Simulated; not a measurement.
# EuPtAs

The computed numbers are results of PBE+U (U_eff = 6 eV on Eu 4f), scalar-relativistic (collinear spin) in a plane-wave PAW code at 420 eV, Γ-centred 8×8×8 mesh, 0.05 eV Gaussian smearing. The datasets are the program's generated set soft_2.

```
CELL_PARAMETERS angstrom
-2.15606 2.15606 7.49853
2.15606 -2.15606 7.49853
2.15606 2.15606 -7.49853
ATOMIC_POSITIONS crystal
As 0.08175 0.08175 0.00000
As 0.83175 0.33175 0.50000
Eu 0.49992 0.49992 0.00000
Eu 0.24992 0.74992 0.50000
Pt 0.66541 0.16541 0.50000
Pt 0.91541 0.91541 0.00000
```

The chain of runs began from a structure of the Materials Project database, expanded in volume; all values here are this work's own. Such entries can be computed or ordered models and not known phases.

The geometry is fixed. Moments are started on Eu in several ways. Signs follow the order of those atoms.

The starts:
- ferromagnetic
- no spin polarisation
- antiferromagnetic in the cell, signs +-

(1) Which start ends lowest?

Answer:

(1) Lowest, alike within 0.5 meV/atom: ferromagnetic; antiferromagnetic in the cell, signs +-.

```
                                  start  largest typed moment (μB)  ΔE (meV/atom)  gap on the mesh (eV)  P (GPa)  final spin moments (μB)
                          ferromagnetic                      7.60*            0.0                 metal      0.0                  Eu 6.91
                   no spin polarisation                       0.00         2686.9                 metal     -5.6                     none
antiferromagnetic in the cell, signs +-                      7.00*           -0.1                 metal      0.0           Eu 6.91, -6.91
```

A star marks runs that didn't start from the typed moments alone: they went on from the state of an earlier run.

One antiparallel order alone stands against the parallel one, so the ranking is far from complete.

The row without spin polarisation prices the pairing of the open shell's electrons, in one of several fillings that the shell can take under U, not a magnetic ordering energy.

Only orders that fit these small cells were tried, so the real crystal's order may be another.

Spin–orbit coupling, which matters for such heavy elements, is left out. Site moments are of spin, integrated over atomic spheres.

Run times: 4 of the runs behind this (inputs of 6 atoms) took 70 s to 4.3 min of wall time each, on 4 threads of Arm Neoverse V2. Of these: PBE+U single point (2 runs), 70 to 74 s each; PBE+U fixed-volume relaxation, 2 min. Launch command: `dft run input.yaml --threads 4 --pin off --max-ram 7168MiB --backend cpu --events-out ev --progress --plain --runs-dir out`. Each time covers all that its run computed. The hosts were shared, and the program was a development build.
